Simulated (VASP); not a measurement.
Wanted: the native input for a VASP 6.6.1 run.

| Item | Value |
| --- | --- |
| Task | single point |
| Functional | PBE |
| Potentials or basis | VASP PAW PBE potentials, release 64 (Cs_sv, Cd, F) |
| Cutoff | 520 eV |
| k mesh | 4 × 4 × 4 |
| Occupations | tetrahedron |
| Spin | no spin polarisation |
| Dipole correction | no |
| Further INCAR settings | ALGO = Fast; EDIFF = 1e-07; NBANDS = 29 |

The structure of CsCdF3 lies in POSCAR:

```
CsCdF3
1.0
    4.4868106800      0.0000000000      0.0000000000
    0.0000000000      4.4868106800      0.0000000000
    0.0000000000      0.0000000000      4.4868106800
Cs Cd F
1 1 3
Direct
    0.0000000000      0.0000000000      0.0000000000
    0.5000000000      0.5000000000      0.5000000000
    0.0000000000      0.5000000000      0.5000000000
    0.5000000000      0.0000000000      0.5000000000
    0.5000000000      0.5000000000      0.0000000000
```

The cell is a database's computed one.

These files were run (other wordings do the same):

INCAR

```
SYSTEM = CsCdF3
PREC = Accurate
ENCUT = 520
EDIFF = 1E-7
ISMEAR = -5
SIGMA = 0.1
LREAL = .FALSE.
LASPH = .TRUE.
NELM = 100
ALGO = Fast
ISIF = 2
LWAVE = .FALSE.
LCHARG = .TRUE.
GGA = PE
LELF = .TRUE.
LVHAR = .TRUE.
NBANDS = 29
```

KPOINTS

```
regular mesh
0
G
  4 4 4
  0 0 0
```

Potentials or basis: VASP PAW PBE potentials, release 64 (Cs_sv, Cd, F).

The run is started by

```sh
$ cat potpaw_PBE.64/Cs_sv/POTCAR potpaw_PBE.64/Cd/POTCAR potpaw_PBE.64/F/POTCAR > POTCAR
$ mpirun -np 1 vasp_std > vasp.out
```

It gave:

The pressure is 3.0 GPa and the band gap on the k mesh is 3.34 eV, indirect (least direct gap 4.44 eV).

Caveat: spin-orbit coupling is left out, which moves the levels of the heavy elements.

It took 32 s on 1 thread of Intel(R) Xeon(R) Platinum 8488C (Sapphire Rapids), with other jobs on the host, peak memory 0.2 GiB.
